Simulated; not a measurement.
Runs of the program on KNi2S2. It takes space group I4/mmm (No. 139, tetragonal). Conventional cell: a = 3.791 Å, b = 3.791 Å, c = 12.829 Å, α = 90.00°, β = 90.00°, γ = 90.00°. Ni (site symmetry -4m2) is surrounded by 4 S at 2.36 Å and 4 Ni at 2.68 Å. K (site symmetry 4/mmm) has 8 S at 3.23 Å as nearest neighbours. Around S (site symmetry 4mm) lie 4 Ni at 2.36 Å.

```tsv
task	level	cell	cutoff (eV)	points for each segment of the path	gap on the mesh (eV)	pressure (GPa)	moment (μB)	relaxed volume (Å³/atom)	largest force (eV/Å)
relaxation of cell and atoms	RPBE	relaxed	420	-	-	0.0	1.74	19.71	0.01
band structure	r2SCAN	as given	500	14	none	(b)	2.99	-	1.33
band structure	RPBE	as given	420	14	none	-0.3	2.63	-	1.08
relaxation of cell and atoms	PBEsol	relaxed	420	-	-	0.0	(a)	17.18	-
relaxation of cell and atoms	BLYP	relaxed	420	-	-	0.0	(c)	20.01	-
```

Alike in all rows: potentials or basis built-in PAW; spin collinear, ferromagnetic start; k mesh 10 × 10 × 10; smearing fermi-dirac 0.05 eV.

Estimate the missing entries.

(a) 0.00; (b) -4.4; (c) 1.51.

Caveats: the PAW data sets come from PBE, with cores solved anew for the run's functional, which leaves a small shift of forces and pressure; the plane-wave basis is chosen anew once the cell has moved, so the energies of steps on either side of that aren't comparable (some runs); forces of over 1 eV/Å show positions far from the minimum, so gaps and moduli don't describe the material at rest (some runs); the magnetic or orbital state may not be the lowest (some runs); the starting moments weren't kept (some runs).

A gap of «none» marks a metal or a gap under the smearing width.

Runs at the PBE level aren't shown here.

Wall time of the runs with 5 atoms in the input: RPBE band structure, 44 s; r2SCAN band structure, 56 s; BLYP cell relaxation, 89 s; PBEsol cell relaxation, 2.3 min; RPBE cell relaxation, 2.9 min. They ran on 2 threads of Intel Xeon 6975P-C (Granite Rapids) or Intel Xeon Platinum 8488C (Sapphire Rapids). The times give a sense of scale, and aren't a controlled comparison. The hosts were shared, and the program was a development build.
